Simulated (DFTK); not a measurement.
## Sn under changes of volume

One of the cells (33.803 Å³/atom); the others are scaled copies at fixed shape and fractional positions:

```
Sn
1.0
     0.00000    3.23334    3.23334
     3.23334    0.00000    3.23334
     3.23334    3.23334    0.00000
Sn
2
Cartesian
  4.8500 4.8500 4.8500
  3.2333 3.2333 3.2333
```

This isn't the form of Sn at room conditions, which is tetragonal (white tin).

| Property | Result |
| --- | --- |
| Program | DFTK 0.8.2 |
| Functional | BLYP |
| Potentials or basis | cp2k.nc.sr.pbe.v0_1.semicore.gth (PBE, GTH) |
| Cutoff | 735 eV |
| k mesh | 7 × 7 × 7 |
| Occupations | fermi-dirac, width 0.05 eV |
| Spin | no spin polarisation |

| volume (Å³/atom) | energy over the lowest point (meV/atom) | pressure (GPa) |
| --- | --- | --- |
| 31.775 | 138.35 | 9.0 |
| 32.451 | 103.46 | 7.6 |
| 33.127 | 74.00 | 6.4 |
| 33.803 | 49.39 | 5.3 |
| 34.479 | 29.13 | 4.3 |
| 35.155 | ? | ? |
| 35.831 | 0.00 | 2.7 |

**Question.** What does the run at 35.155 Å³/atom give?

**Answer.** Energy over the lowest point 12.79 meV/atom; pressure 3.4 GPa.

Worked out: A Birch-Murnaghan fit of order 3 (a polynomial in V^(-2/3)) to the other rows has no minimum within the range. It gives 12.80 meV/atom at 35.155 Å³/atom, against the run's 12.79, and -dE/dV = 3.4 GPa, against 3.4.

Energies are extrapolated to zero smearing.

Caveats: the minimum lies near or beyond the end of the volumes run; GTH potentials come without recommended cutoffs, and this one wasn't checked for convergence; the potentials were made for another functional, which shifts forces and pressure.

Timing: 7 timed runs behind this (BLYP single point; inputs of 2 atoms) needed 16 to 21 s of wall time each (median 18 s), on one thread of Intel Xeon 6975P-C (Granite Rapids). Launch command: `julia --threads=1 run.jl`. The hosts were shared with other jobs, which can slow a run.
